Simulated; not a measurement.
# Gradients around a point defect in BP with Sb replacing P

Defect: Sb replacing P, neutral cell, 54 atoms; a supercell of BP (zinc blende type, F-43m) built from a computed structure from the Materials Project (it need not be an observed phase), with the ions relaxed around the defect (PBE).

Space group F-43m (No. 216); a = 13.5964 Å.

| site | Wyckoff | site symmetry | x | y | z |
| --- | --- | --- | --- | --- | --- |
| B1 | 4a | -43m | 0.0000 | 0.0000 | 0.0000 |
| B2 | 48h | ..m | 0.1669 | 0.9999 | 0.1669 |
| B5 | 16e | .3m | 0.3411 | 0.8411 | 0.1589 |
| B9 | 16e | .3m | 0.6667 | 0.6667 | 0.3333 |
| B15 | 24f | 2.mm | 0.5000 | 0.6669 | 0.5000 |
| Sb | 4d | -43m | 0.2500 | 0.7500 | 0.2500 |
| P29 | 48h | ..m | 0.4181 | 0.7493 | 0.4181 |
| P32 | 16e | .3m | 0.5834 | 0.5834 | 0.4166 |
| P36 | 16e | .3m | 0.9166 | 0.4166 | 0.5834 |
| P42 | 24g | 2.mm | 0.7500 | 0.4165 | 0.7500 |

One atom of each set is listed; the run and its k-mesh use a cell of 54 atoms with edges of 9.61, 9.61, 9.61 Å.

Computed with an electronic-structure code: DFT, PBE, plane waves and PAW, scalar-relativistic, 420 eV cutoff, Γ-centred 3×3×3 k-points, Fermi–Dirac smearing 0.01 eV.

Conventions: |V_zz| ≥ |V_yy| ≥ |V_xx|, η = (V_xx − V_yy)/V_zz, C_Q = eQV_zz/h.

Moments used: Q(121Sb) = -543.0 mb; Q(11B) = 40.59 mb. A dash for C_Q marks nuclei without such a moment.

(1) List the sites by distance from the defect with their parameters.

## Answers

(1) The run is not spin-polarised.

```
site  atoms alike  distance (Å)  to the next image (Å)  V_zz (10²¹ V/m²)     η  C_Q (MHz)
  Sb            1          0.00                   9.61              0.00     –          0
  B5            4          2.15                   7.96             0.038  0.00      0.038
 P29           12          3.23                   6.38             -0.77  0.89          –
  B2           12          3.76                   6.71            -0.037  0.40     -0.036
 P42            6          4.53                   7.17            -0.018  0.62          –
 B15            6          4.94                   4.94             -0.20  0.73     -0.201
 P36            4          5.55                   5.55            -0.062  0.00          –
 P32            4          5.55                   5.55            -0.082  0.00          –
  B1            1          5.89                   5.89              0.00     –          0
  B9            4          5.89                   5.89            <0.005     –         ≈0
```

In the pure host every site is cubic and has no gradient, so all of these come from the defect and its images; values under about 0.05 can also be noise of the relaxation.

The impurity has 4 B at 2.15 Å.

The defect repeats with the cell of 54 atoms, so it feels its images. B15, P36, P32, B1 and B9 lie about as near to a second image as to the first, so V_zz and η there (zeros too) aren't those beside a lone defect. The relaxation keeps the site symmetry -43m of the start, so the impurity can't leave its site; a start off the site could end lower. Without spin–orbit coupling (the program notes it for Sb) the gradients can shift by some per cent, and by up to a factor of two as the program warns. Where η is near 1 the sign of V_zz means little.

Time and hardware: the run behind this (54 atoms in its input) needed 4.6 min on one thread of Arm Neoverse V1. The command was `dft run input.yaml --threads 1 --pin off --max-ram 3072MiB --backend cpu --events-out ev --progress --plain --runs-dir out`. The machine was shared with other jobs. The program was a development build.
